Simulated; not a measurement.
**How GdS answers to pressure**

Space group Fm-3m (No. 225). a = 5.591 Å, b = 5.591 Å, c = 5.591 Å, α = 90.00°, β = 90.00°, γ = 90.00°
```tsv
atom	site	symmetry	x	y	z
Gd	4a	m-3m	0.0000	0.0000	0.0000
S	4b	m-3m	0.5000	0.0000	0.0000
```

The runs use the primitive cell with vectors (0.000, 2.796, 2.796), (2.796, 0.000, 2.796), (2.796, 2.796, 0.000) Å, to which the k mesh refers.

Symmetry: Fm-3m, No. 225, cubic system. Conventional cell: a = 5.591 Å, b = 5.591 Å, c = 5.591 Å, α = 90.00°, β = 90.00°, γ = 90.00°. Gd (site symmetry m-3m) is surrounded by 6 S at 2.80 Å. S (site symmetry m-3m) is surrounded by 6 Gd at 2.80 Å.

The cell is the one relaxed in the Materials Project (mp-510402), not relaxed further here; entries there can be hypothetical.

Where the f shell is localised, expect the real compound to differ from this run without U.

Other magnetic orders may lie lower; this is the state that the run reached.

No spin–orbit coupling, which matters for the heavy atoms here.

Level of theory: DFT, PBEsol, all-electron LAPW, scalar-relativistic.

The runs use a Γ-centred 10×10×10 k mesh, Fermi–Dirac smearing of 0.05 eV, basis error target 0.25 meV/atom, spin-polarised from start moments Gd1 7 μB.

The cell is scaled evenly with fractional coordinates held.

```csv
V/V(cell),P (GPa),cell moment (μB)
0.9500,1.45,6.754
0.9750,-0.99,6.753
1.0000,-3.10,6.752
1.0250,-4.93,6.751
```

Q: From the rows at 0.9750 and 1.0250, what is the bulk modulus at the cell's volume?

A: B = −ΔP/Δln V = −[(-4.93) − (-0.99)]/0.05001 = 78.8 GPa. This is the modulus at -3.10 GPa, not at zero pressure.

Q: How does the moment scale with volume?

A: dln M/dln V = ln(6.751/6.753)/0.05001 = -0.01: the moment hardly moves, as with a saturated or integer moment.

Q: Predict the row at V/V(cell) = 1.0500. How far is a linear estimate of P off?

A: P = -6.51 GPa, moment 6.750 μB. The linear estimate P(cell) − B ln(V/V(cell)) = -6.94 GPa misses by 0.43 GPa, since the modulus falls on expansion.

Time and hardware: 5 timed runs behind this (inputs of 2 atoms) needed 40 to 71 s of wall time each (median 50 s), on one thread (processor not recorded). The program was a development build.
